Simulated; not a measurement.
# Where the states of HfOs lie

```
CELL_PARAMETERS angstrom
3.23900 0.00000 0.00000
0.00000 3.23900 0.00000
0.00000 0.00000 3.23900
ATOMIC_POSITIONS crystal
Hf 0.00000 0.00000 0.00000
Os 0.50000 0.50000 0.50000
```

The cell is COD entry 1523505, as deposited and not checked against the literature; nothing was relaxed.

No spin–orbit coupling, which matters for the heavy atoms here.

Theory: DFT, PBE, all-electron LAPW, scalar-relativistic.

Numerical set-up: a Γ-centred 10×10×10 k mesh, Fermi–Dirac smearing of 0.05 eV, basis error target 1 meV/atom, no spin polarisation.

States per eV and cell, averaged over 0.4 eV, from -9.0 to 5.6 eV, with energies (bin centres) from the Fermi level; empty bins are left out. The partial columns, the largest 3 alone, are projections on Löwdin-orthogonalised atomic shells (those that the program's projection atoms carry: the occupied ones and, for some elements, an empty d or f shell; other empty shells have no column), summed over atoms of an element. Weights on diffuse s and p shells depend on that basis and aren't pure angular character.

```json
{"E (eV)": "-8.9", "total": "0.02", "Os 5d": "0.00", "Hf 5d": "0.00", "Os 6s": "0.01"}
{"E (eV)": "-8.5", "total": "0.08", "Os 5d": "0.00", "Hf 5d": "0.00", "Os 6s": "0.03"}
{"E (eV)": "-8.1", "total": "0.13", "Os 5d": "0.00", "Hf 5d": "0.00", "Os 6s": "0.05"}
{"E (eV)": "-7.7", "total": "0.16", "Os 5d": "0.00", "Hf 5d": "0.01", "Os 6s": "0.07"}
{"E (eV)": "-7.3", "total": "0.21", "Os 5d": "0.01", "Hf 5d": "0.01", "Os 6s": "0.08"}
{"E (eV)": "-6.9", "total": "0.26", "Os 5d": "0.01", "Hf 5d": "0.02", "Os 6s": "0.11"}
{"E (eV)": "-6.5", "total": "0.34", "Os 5d": "0.03", "Hf 5d": "0.04", "Os 6s": "0.13"}
{"E (eV)": "-6.1", "total": "0.47", "Os 5d": "0.06", "Hf 5d": "0.08", "Os 6s": "0.17"}
{"E (eV)": "-5.7", "total": "1.17", "Os 5d": "0.29", "Hf 5d": "0.35", "Os 6s": "0.31"}
{"E (eV)": "-5.3", "total": "1.41", "Os 5d": "0.52", "Hf 5d": "0.41", "Os 6s": "0.29"}
{"E (eV)": "-4.9", "total": "1.67", "Os 5d": "0.84", "Hf 5d": "0.52", "Os 6s": "0.12"}
{"E (eV)": "-4.5", "total": "2.67", "Os 5d": "1.48", "Hf 5d": "0.80", "Os 6s": "0.09"}
{"E (eV)": "-4.1", "total": "1.86", "Os 5d": "1.06", "Hf 5d": "0.59", "Os 6s": "0.08"}
{"E (eV)": "-3.7", "total": "1.10", "Os 5d": "0.77", "Hf 5d": "0.26", "Os 6s": "0.03"}
{"E (eV)": "-3.3", "total": "3.81", "Os 5d": "2.82", "Hf 5d": "0.87", "Os 6s": "0.04"}
{"E (eV)": "-2.9", "total": "2.55", "Os 5d": "1.78", "Hf 5d": "0.68", "Os 6s": "0.03"}
{"E (eV)": "-2.5", "total": "2.78", "Os 5d": "1.98", "Hf 5d": "0.60", "Os 6s": "0.09"}
{"E (eV)": "-2.1", "total": "3.93", "Os 5d": "2.78", "Hf 5d": "0.78", "Os 6s": "0.15"}
{"E (eV)": "-1.7", "total": "2.57", "Os 5d": "1.52", "Hf 5d": "0.73", "Os 6s": "0.06"}
{"E (eV)": "-1.3", "total": "1.86", "Os 5d": "1.20", "Hf 5d": "0.41", "Os 6s": "0.05"}
{"E (eV)": "-0.9", "total": "0.51", "Os 5d": "0.20", "Hf 5d": "0.15", "Os 6s": "0.03"}
{"E (eV)": "-0.5", "total": "0.28", "Os 5d": "0.09", "Hf 5d": "0.09", "Os 6s": "0.01"}
{"E (eV)": "-0.1", "total": "0.28", "Os 5d": "0.07", "Hf 5d": "0.13", "Os 6s": "0.01"}
{"E (eV)": "0.3", "total": "0.32", "Os 5d": "0.10", "Hf 5d": "0.18", "Os 6s": "0.01"}
{"E (eV)": "0.7", "total": "1.81", "Os 5d": "1.10", "Hf 5d": "0.53", "Os 6s": "0.08"}
{"E (eV)": "1.1", "total": "2.50", "Os 5d": "1.20", "Hf 5d": "1.01", "Os 6s": "0.09"}
{"E (eV)": "1.5", "total": "2.27", "Os 5d": "0.82", "Hf 5d": "1.24", "Os 6s": "0.05"}
{"E (eV)": "1.9", "total": "3.08", "Os 5d": "0.88", "Hf 5d": "1.87", "Os 6s": "0.08"}
{"E (eV)": "2.3", "total": "2.26", "Os 5d": "0.56", "Hf 5d": "1.42", "Os 6s": "0.12"}
{"E (eV)": "2.7", "total": "1.91", "Os 5d": "0.44", "Hf 5d": "1.31", "Os 6s": "0.06"}
{"E (eV)": "3.1", "total": "1.26", "Os 5d": "0.22", "Hf 5d": "0.93", "Os 6s": "0.03"}
{"E (eV)": "3.5", "total": "0.85", "Os 5d": "0.15", "Hf 5d": "0.62", "Os 6s": "0.02"}
{"E (eV)": "3.9", "total": "0.69", "Os 5d": "0.12", "Hf 5d": "0.49", "Os 6s": "0.02"}
{"E (eV)": "4.3", "total": "0.84", "Os 5d": "0.13", "Hf 5d": "0.61", "Os 6s": "0.02"}
{"E (eV)": "4.7", "total": "1.39", "Os 5d": "0.21", "Hf 5d": "1.02", "Os 6s": "0.04"}
{"E (eV)": "5.1", "total": "1.93", "Os 5d": "0.30", "Hf 5d": "1.42", "Os 6s": "0.05"}
{"E (eV)": "5.5", "total": "1.70", "Os 5d": "0.26", "Hf 5d": "1.23", "Os 6s": "0.05"}
```

Question: Which of the resolved shells contributes most within 0.3 eV of the Fermi level?

Answer: Hf 5d, with 50 % of all states there; Os 5d follows with 27 %.

Question: Where is the centre of the filled Os 5d states between -14 eV and the top of the filled states?

Answer: -3.03 eV from the Fermi level.

Cost: the run behind this (2 atoms in its input) needed 36 s on one thread (processor not recorded). The program was a development build.
